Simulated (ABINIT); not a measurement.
## NbC (Niobocarbide) in ABINIT: the effect of strain

Crystal: NbC (Niobocarbide).

```
Nb C
1.0
     0.00000    2.23455    2.23455
     2.23455    0.00000    2.23455
     2.23455    2.23455    0.00000
Nb C
1 1
Direct
  0.00000 0.00000 0.00000
  0.50000 0.50000 0.50000
```

The cell isn't the ideal one: biaxial strain of 0 %.

Alike in all runs:

| Item | Value |
| --- | --- |
| Program | ABINIT 10.8.3 (patched build) |
| Task | single point |
| Functional | PBE |
| Potentials or basis | JTH PAW PBE v2.0 |
| Cutoff | 517 eV |
| k mesh | 10 × 10 × 10 |
| Occupations | fermi-dirac, width 0.05 eV |
| Spin | no spin polarisation |
| Fine-grid cutoff | 1034.03 eV |

```tsv
strain	pressure (GPa)
biaxial 0 per cent	2.6
biaxial minus 4 per cent	?
biaxial minus 2 per cent	16.6
biaxial minus 1 per cent	9.2
biaxial 1 per cent	-3.3
biaxial 2 per cent	-8.5
biaxial 4 per cent	-17.3
```

Problem. What does the run with strain biaxial minus 4 per cent give?

Solution. Pressure 34.1 GPa.

Timing: 7 timed runs behind this (PBE single point; inputs of 2 atoms) took 12 to 27 s of wall time each (median 22 s), on one thread of Arm Neoverse V2. Launch command: `abinit run.abi > log 2>&1`. The hosts were shared with other jobs, which can slow a run.
